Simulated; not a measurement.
# CaSiO3: which input changes reach the field gradients?

Cell: a COD entry, its atoms then relaxed with PBE in this cell.

```cif
data_CaSiO3
_symmetry_space_group_name_H-M 'P-1'
_symmetry_Int_Tables_number 2
_cell_length_a 6.6501
_cell_length_b 6.6970
_cell_length_c 9.2986
_cell_angle_alpha 69.581
_cell_angle_beta 83.458
_cell_angle_gamma 76.226
loop_
_atom_site_label
_atom_site_type_symbol
_atom_site_symmetry_multiplicity
_atom_site_Wyckoff_symbol
_atom_site_fract_x
_atom_site_fract_y
_atom_site_fract_z
Ca1 Ca 2 i 0.7372 0.7565 0.0003
Ca3 Ca 2 i 0.5743 0.9205 0.3356
Ca5 Ca 2 i 0.9117 0.2679 0.3519
Si7 Si 2 i 0.4570 0.4763 0.3017
Si9 Si 2 i 0.2287 0.7256 0.0156
Si11 Si 2 i 0.1065 0.8366 0.2948
O13 O 2 i 0.5452 0.2276 0.4046
O15 O 2 i 0.6402 0.6114 0.2637
O17 O 2 i 0.3623 0.4918 0.1375
O19 O 2 i 0.1125 0.6565 0.9044
O21 O 2 i 0.3725 0.9007 0.9399
O23 O 2 i 0.0432 0.8081 0.1358
O25 O 2 i 0.9113 0.8811 0.4080
O27 O 2 i 0.2332 0.0280 0.2573
O29 O 2 i 0.2529 0.5937 0.3889
```

One atom of each set is listed.

Reference run. Level of theory: DFT, PBE, plane waves and PAW, scalar-relativistic, 420 eV cutoff, Γ-centred 4×4×3 k-points, Fermi–Dirac smearing 0.02 eV.

It gives V_zz (10²¹ V/m²) O17 7.22 (η 0.73), Si9 -4.32 (η 0.93), Ca5 -4.17 (η 0.95), among others. Each of these runs changes the input as listed (caps on SCF iterations aside):

A. hamiltonian.xc: pbe → r2scan; crystal.symmetry: not typed → {detect: false}
B. kpoints.mp_grid.grid: [4, 4, 3] → [1, 1, 1]
C. magnetization: not typed → {spin_polarized: true, spin_orbit: true}; hamiltonian.pseudopotentials: {kind: paw} → {kind: nc}
D. basis.ecutrho_ratio: not typed → 9

Problem. Which of these changes matter for the gradients?

Solution. 

```tsv
run	O17 V_zz (η)	Si9 V_zz (η)	Ca5 V_zz (η)	largest change of a gradient tensor, all atoms	note
A	7.17 (0.74)	-4.39 (0.92)	-4.28 (0.92)	0.20	converged; another functional; cutoff taken 500 eV
B	7.27 (0.71)	-4.26 (0.89)	-4.20 (0.99)	0.70	converged; mesh coarser than the reference's
C	–	–	–	–	refused: 3 input errors — fix all and re-run
D	7.22 (0.74)	-4.32 (0.93)	-4.17 (0.95)	0.00	converged
```

Run B moves them most, on O15 (V_zz from 4.53 to 4.28); against its own size the tensor moves most on Ca3 among sites above 0.3 (by 0.53, V_zz from 2.26 to 2.48). Run B holds the Γ point alone as its k-mesh, so its numbers aren't properties of the crystal. Run C holds spin-orbit coupling on scalar files.

In run A the shift comes from hamiltonian.xc: the other keys steer the path to self-consistency or leave the density as it is.

Timing: 4 of the runs behind this (inputs of 30 atoms) took 9.3 s to 7.1 min of wall time each, on one thread of Arm Neoverse V2. Launch command: `dft run input.yaml --threads 1 --pin off --max-ram 3072MiB --backend cpu --events-out ev --progress --plain --runs-dir out`. The hosts were shared, and the program was a development build.
